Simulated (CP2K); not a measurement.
Runs of CP2K 2026.2 on GeSe. It takes space group Pnma (No. 62, orthorhombic). The conventional cell has a = 10.790 Å, b = 3.820 Å, c = 4.380 Å, α = 90.00°, β = 90.00°, γ = 90.00°. Se (site symmetry m) has 3 Ge at 2.54 to 2.58 Å as nearest neighbours. Ge (site symmetry m) is surrounded by 3 Se at 2.54 to 2.58 Å. 

```tsv
level	D3 from the s-dftd3 library (D3_REFERENCE_CODE)	cutoff radius of the dispersion sum (A)	gap on the mesh (eV)	pressure (GPa)	largest force (eV/Å)
RPBE+D3(BJ)+ATM	yes	20	0.77	2.2	0.20
RPBE+D4	-	20	0.77	(b)	(c)
RPBE+D3	yes	20	0.77	5.9	0.27
RPBE	-	-	0.77	(a)	0.25
RPBE+D3(BJ)	yes	20	0.77	2.0	0.20
```

Alike in all rows: task single point; potentials or basis POTENTIAL_UZH Se GTH-PBE-q6, Ge GTH-PBE-q4; DZVP-MOLOPT-PBE-GTH basis; no spin polarisation; cell as given; k mesh 2 × 5 × 5; smearing fermi-dirac 0.05 eV.

Task: Fill in the values left out.

Result: (a) 5.1; (b) -0.6; (c) 0.24.

Caveats: the potentials were made for another functional, which shifts forces and pressure; an odd mesh through Γ misses points on the zone boundary, where band edges often lie; the basis of atomic orbitals isn't converged, which shifts pressures, moduli and gaps.

A k mesh can miss the band edges, and the runs leave out spin-orbit coupling on Ge, Se.

Time and hardware: 5 timed runs behind this (inputs of 8 atoms) took 17 to 38 s of wall time each (median 17 s), on one thread of Arm Neoverse V2. For example: RPBE single point, 17 s; RPBE+D3(BJ) single point, 17 s; RPBE+D3 single point, 17 s; RPBE+D4 single point, 17 s. Each time covers all that its run computed. The hosts were shared with other jobs, which can slow a run.
